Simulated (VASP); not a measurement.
The system is Te2Pd (Merenskyite).

```
Te Pd
1.0
     4.18158    0.00000    0.00000
    -2.09079    3.62136    0.00000
     0.00000    0.00000    5.30104
Te Pd
2 1
Direct
  0.33333 0.66667 0.26292
  0.66667 0.33333 0.73708
  0.00000 0.00000 0.00000
```

The cell isn't the ideal one: a relaxed cell with its volume scaled by 1.06.

- Program: VASP 6.6.1
- Task: relaxation of shape and atoms at fixed volume
- Functional: PBE
- Potentials or basis: VASP PAW PBE potentials, release 64 (Te, Pd)
- Cutoff: 600 eV
- k mesh: 12 × 12 × 7
- Occupations: methfessel-paxton, width 0.1 eV
- Spin: no spin polarisation

At the start: pressure -4.0 GPa; volume 26.76 Å³/atom.

**Question.** How do energy, volume and symmetry change on relaxing?

**Answer.** Over 7 steps the energy falls by 8.4 meV/atom; space group P-3m1 (No. 164, to 0.05 Å).

Step by step:
| step | energy change (eV) | largest force (eV/Å) | pressure (GPa) |
| --- | --- | --- | --- |
| 1 | 0.0000 | 0.3312 | -4.05 |
| 2 | -0.0110 | 0.2432 | -3.65 |
| 3 | -0.0241 | 0.0481 | -2.57 |
| 4 | -0.0250 | 0.0126 | -2.19 |
| 5 | -0.0250 | 0.0194 | -2.14 |
| 6 | -0.0252 | 0.0100 | -2.13 |
| 7 | -0.0252 | 0.0022 | -2.12 |

Final structure:
```xyz
3
Lattice="4.1356 0.0000 0.0000 -2.0678 3.5815 0.0000 0.0000 0.0000 5.4197" Properties=species:S:1:pos:R:3 pbc="T T T"
Te    0.0000    2.3877    1.3603
Te    2.0678    1.1938    4.0594
Pd   -2.0678    3.5815    0.0000
```

Timing: the PBE relaxation behind this (3 atoms in its input) took 5.9 min of wall time on one MPI rank of Intel Xeon 6975P-C (Granite Rapids). The command was `mpirun -np 1 vasp_std > vasp.out`. The host was shared with other jobs, which can slow a run.
